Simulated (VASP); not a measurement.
# Excitons by G0W0 and the Bethe-Salpeter equation for 6 systems

PBE, G0W0 and BSE, VASP 6.6.1. GW step before the BSE: G0W0. Cutoff, mesh and other numerical settings are chosen for each system.

| System | Space group | k mesh | First bright excitation (eV) | Direct quasiparticle gap on the mesh (eV) | Direct Kohn-Sham gap on the mesh (eV) |
|---|---|---|---|---|---|
| Na₂S | Fm-3m | 6 × 6 × 6 | 3.55 | 4.12 | 2.49 |
| CdS | P3m1 | 3 × 3 × 2 | 1.90 | 2.55 | 1.42 |
| PtS₂ | P-3m1 | 4 × 4 × 4 | 1.25 | 1.40 | 0.96 |
| ZrSe₂ | P-3m1 | 4 × 4 × 2 | 1.71 | 1.86 | 1.00 |
| SnSe₂ | P-3m1 | 6 × 6 × 3 | 1.62 | 1.79 | 1.08 |
| CsI | Pm-3m | 2 × 2 × 2 | 4.27 | 5.43 | 3.91 |

Limits: Bands, mesh and cutoff of the G0W0 step are small, so absolute energies aren't converged; on so coarse a mesh the pull between electron and hole comes out too strong, so excitations lie too far below the gap; noted for Na₂S, PtS₂, ZrSe₂, SnSe₂: the pairs hold 6 valence and 8 conduction bands, and what lies beyond is missing from ε; spin-orbit coupling is left out, which matters most with heavy elements; ε is a mean over the tensor's diagonal, which can differ by direction outside cubic crystals; noted for CdS, CsI: the pairs hold 4 valence and 4 conduction bands, and what lies beyond is missing from ε; the meshes are coarse for spectra: peaks stand apart that denser ones merge, and ε at zero frequency can come out too high, most of all with small gaps; with meshes this small the screening of crystals with small gaps comes out far too strong, so their corrections aren't converged.

## Input for CdS (P3m1)

INCAR.step1:
```
SYSTEM = CdS
PREC = Accurate
ENCUT = 260
ISMEAR = 0
SIGMA = 0.02
EDIFF = 1E-8
LASPH = .TRUE.
KPAR = 4
LWAVE = .TRUE.
LCHARG = .FALSE.
```

INCAR.step2, as INCAR.step1 but for:
```
- EDIFF = 1E-8
+ EDIFF = 1E-7
+ ALGO = Exact
+ NELM = 1
+ LOPTICS = .TRUE.
+ ISTART = 1
+ NBANDS = 41
+ NEDOS = 2000
```

INCAR.step3:
```
SYSTEM = CdS
PREC = Accurate
ENCUT = 260
ISMEAR = 0
SIGMA = 0.02
LASPH = .TRUE.
KPAR = 4
LWAVE = .TRUE.
LCHARG = .FALSE.
ALGO = EVGW0
NELMGW = 1
ISTART = 1
NBANDS = 41
ENCUTGW = 100
NOMEGA = 48
NBANDSGW = 25
PRECFOCK = Fast
```

INCAR.step4:
```
SYSTEM = CdS
PREC = Accurate
ENCUT = 260
ISMEAR = 0
SIGMA = 0.02
LASPH = .TRUE.
KPAR = 4
LWAVE = .FALSE.
LCHARG = .FALSE.
ALGO = BSE
NBANDS = 41
NBANDSO = 4
NBANDSV = 4
IBSE = 2
NBSEEIG = 4
ENCUTGW = 100
PRECFOCK = Fast
ANTIRES = 0
OMEGAMAX = 25
CSHIFT = 0.15
NOMEGA = 1000
ISTART = 1
```

KPOINTS:
```
k-points
0
Gamma
  3 3 2
```

POSCAR:
```
CdS
1.0
    4.2611695877      0.0000000000      0.0000000000
   -2.1305847939      3.6902811128      0.0000000000
    0.0000000000      0.0000000000      5.8041729400
Cd S
1 1
Direct
    0.0000000000      0.0000000000      0.4426919200
    0.6666666667      0.3333333333      0.4343080800
```

Commands (each step's output is kept before the next begins):
```
cat potpaw_PBE.64/Cd_GW/POTCAR potpaw_PBE.64/S_GW/POTCAR > POTCAR
cp INCAR.step1 INCAR
mpirun -np 4 vasp_std > vasp.out
cp INCAR.step2 INCAR
mpirun -np 4 vasp_std > vasp.out
cp INCAR.step3 INCAR
mpirun -np 4 vasp_std > vasp.out
cp INCAR.step4 INCAR
mpirun -np 4 vasp_std > vasp.out
```

Run times: 6 timed runs behind this (inputs of 2 to 3 atoms) took 12 s to 29 min of wall time each (median 2.5 min), on 4 MPI ranks of various Intel Xeon processors. The hosts were shared, so the times are rough.
